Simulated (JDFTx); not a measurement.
## ScF3 under changes of volume

One of the cells (16.150 Å³/atom); the others are scaled copies at fixed shape and fractional positions:

```
CELL_PARAMETERS angstrom
4.01245 0.00000 0.00000
0.00000 4.01245 0.00000
0.00000 0.00000 4.01245
ATOMIC_POSITIONS crystal
Sc 0.00000 0.00000 0.00000
F 0.00000 0.00000 0.50000
F 0.00000 0.50000 0.00000
F 0.50000 0.00000 0.00000
```

| Quantity | Value |
| --- | --- |
| Program | JDFTx 1.7.0 (patched build) |
| Functional | PBEsol |
| Potentials or basis | PseudoDojo-SR-PBEsol-0.4.1-standard with smoothed tails |
| Cutoff | 1143 eV |
| Density cutoff | 9143 eV |
| k mesh | 7 × 7 × 7 |
| Occupations | fermi-dirac, width 0.05 eV |
| Spin | no spin polarisation |

```tsv
volume (Å³/atom)	energy over the lowest point (meV/atom)	pressure (GPa)	gap on the mesh (eV)
15.181	21.93	7.3	6.66
15.504	9.87	4.7	6.56
15.827	2.73	2.4	6.45
16.150	0.00	0.3	6.35
16.473	1.23	-1.5	6.24
16.796	6.02	-3.2	6.14
17.119	?	?	?
```

Problem. What does the run at 17.119 Å³/atom give?

Solution. Energy over the lowest point 14.00 meV/atom; pressure -4.7 GPa; gap on the mesh 6.04 eV.

Worked out: A Birch-Murnaghan fit of order 3 (a polynomial in V^(-2/3)) to the other rows has its minimum at 16.21 Å³/atom with B0 = V·E''(V) = 97 GPa and B' = 4.4. It gives 14.00 meV/atom at 17.119 Å³/atom, against the run's 14.00, and -dE/dV = -4.7 GPa, against -4.7. A straight line through the other rows of the gap, of slope -5.17 eV per unit of ln V, extrapolates to 6.04 eV, against the run's 6.04.

Energies are extrapolated to zero smearing.

Caveats: an odd mesh through Γ misses points on the zone boundary, where band edges often lie.

Cost: 7 timed runs behind this (PBEsol equation of state; inputs of 4 atoms) took 75 to 85 s of wall time each (median 83 s), on one thread of Intel Xeon Platinum 8488C (Sapphire Rapids). Launch command: `jdftx -c 1 -i ScF3.in -o ScF3.out`. The hosts were shared with other jobs, which can slow a run.
